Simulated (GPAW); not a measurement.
## GdP in GPAW: convergence with k mesh

Input of the first run (k mesh 2 × 2 × 2); the others differ in this setting and in those tied to it:

run.py

```python
from ase.dft.bandgap import bandgap
from ase.io import read, write
from ase.units import GPa
from gpaw import GPAW, PW

atoms = read('GdP.xyz')
atoms.set_initial_magnetic_moments([7.0, 0.0])

calc = GPAW(mode=PW(800),
            xc='PBE',
            kpts={'size': (2, 2, 2), 'gamma': True},
            occupations={'name': 'fermi-dirac', 'width': 0.05},
            nbands=25,
            convergence={'density': 1e-05, 'energy': 1e-05},
            maxiter=100,
            txt='gpaw.txt')
atoms.calc = calc
energy = atoms.get_potential_energy()
forces = atoms.get_forces()
stress = atoms.get_stress()
calc.write('gs.gpw')
write('result.traj', atoms)
print(f'Energy: {energy:.6f} eV')
print('Forces (eV/A):')
print(forces.round(4))
print('Stress (GPa):', (stress / GPa).round(3))
print('Moments:', calc.get_magnetic_moments().round(3))
print('Fermi level:', round(calc.get_fermi_level(), 4), 'eV')
print(f'Gap: {bandgap(calc)[0]:.4f} eV, direct: {bandgap(calc, direct=True)[0]:.4f} eV')
```

File GdP.xyz:

```xyz
2
Lattice="0.0000000000 2.8699375197 2.8699375197 2.8699375197 0.0000000000 2.8699375197 2.8699375197 2.8699375197 0.0000000000" Properties=species:S:1:pos:R:3 pbc="T T T"
Gd     0.0000000000      0.0000000000      0.0000000000
P      2.8699375197      2.8699375197      2.8699375197
```

Potentials or basis: GPAW PAW data sets (gpaw-data 1.2.1), pw.

The run is started by

```console
$ OMP_NUM_THREADS=1 python run.py
```

The cell comes from a database or a generator and needn't be the stable form of this composition.

Hardware: 1 thread of Arm Neoverse V1, with other jobs on the host.

The values tried are 2 × 2 × 2, 3 × 3 × 3, 4 × 4 × 4, 5 × 5 × 5, 6 × 6 × 6, 7 × 7 × 7, 9 × 9 × 9, 11 × 11 × 11, loosest first. From which on does the largest site moment stay within 0.02 μB of the tightest run that finished?

From 3 × 3 × 3 on.

```tsv
k mesh	energy less the tightest run, at zero smearing (meV/atom)	pressure (GPa)	largest site moment (μB)	SCF cycles	CPU time (s)	peak memory (GiB)
2 × 2 × 2	452.47	2.16	6.79	17	22	0.2
3 × 3 × 3	93.41	0.44	6.86	19	29	0.2
4 × 4 × 4	23.46	0.19	6.84	18	45	0.21
5 × 5 × 5	8.69	-0.09	6.85	18	54	0.22
6 × 6 × 6	3.93	-0.25	6.85	17	78	0.23
7 × 7 × 7	1.70	-0.25	6.85	17	96	0.24
9 × 9 × 9	-0.09	-0.30	6.85	17	160	0.28
11 × 11 × 11	0.00	-0.29	6.85	17	250	0.33
```

Against the tightest run, the energy stays within 1 meV/atom from 9 × 9 × 9 on; the pressure stays within 0.1 GPa from 6 × 6 × 6 on. Meshes of other sizes hit other points, so gaps and Fermi surfaces needn't settle smoothly. The tightest run that finished is the yardstick and may itself not be fully converged.

Caveat, for the tightest run too: one-centre terms of the f shell are cut off; spin-orbit coupling is left out, which moves the levels of the heavy elements; a cell with one magnetic atom can't hold antiferromagnetic order, which such compounds often take; without U or exact exchange the f levels are misplaced, which can shift volumes. The state reached can hang on the start; a lower one may exist.
